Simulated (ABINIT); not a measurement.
The system is WN2.

```xyz
3
Lattice="2.9164 0.0000 0.0000 -1.4582 2.5257 0.0000 0.0000 0.0000 3.9011" Properties=species:S:1:pos:R:3 pbc="T T T"
W     1.4582    0.8419    1.9506
N     0.0000    0.0000    0.7090
N     0.0000    0.0000    3.1921
```

The cell comes from a database or a generator and needn't be the stable form of this composition.

| Property | Result |
| --- | --- |
| Program | ABINIT 10.8.3 (patched build) |
| Task | single point |
| Functional | PBE |
| Potentials or basis | JTH PAW PBE v2.0 |
| Cutoff | 707 eV |
| k mesh | 10 × 10 × 7 |
| Occupations | fermi-dirac, width 0.05 eV |
| Spin | no spin polarisation |

On this cell: pressure 4.2 GPa; largest force 0.162 eV/Å; band gap on the k mesh 1.57 eV, direct.

The same run follows on a disturbed copy (atoms moved at random, drawn with an rms of 0.05 Å):

```xyz
3
Lattice="2.9164 0.0000 0.0000 -1.4582 2.5257 0.0000 0.0000 0.0000 3.9011" Properties=species:S:1:pos:R:3 pbc="T T T"
W     1.3959    0.8423    1.9452
N     0.0037   -0.0131    0.7233
N    -0.0049    0.0442    3.2133
```

Task: What changes?

Result: The energy moves by +28.0 meV/atom; pressure 5.0 GPa; largest force 2.073 eV/Å; band gap on the k mesh 1.18 eV, indirect (least direct gap 1.36 eV).

Forces in eV/Å, atoms in the order of the input:
```
W    1.706  0.389  1.112
N   -0.928  0.348 -0.637
N   -0.777 -0.737 -0.475
```

Stress tensor (GPa, compression positive):
```
 4.70  1.90  0.41
 1.90  4.17 -2.86
 0.41 -2.86  6.09
```

Caveats: spin-orbit coupling is left out, which moves the levels of the heavy elements; an odd mesh through Γ misses points on the zone boundary, where band edges often lie.

Time and hardware: of two timed runs behind this (PBE single point; inputs of 3 atoms), the shorter took 44 s of wall time and the longer 4.1 min, on one thread of Intel Xeon Platinum 8488C (Sapphire Rapids). Launch command: `abinit run.abi > log 2>&1`. The hosts were shared with other jobs.
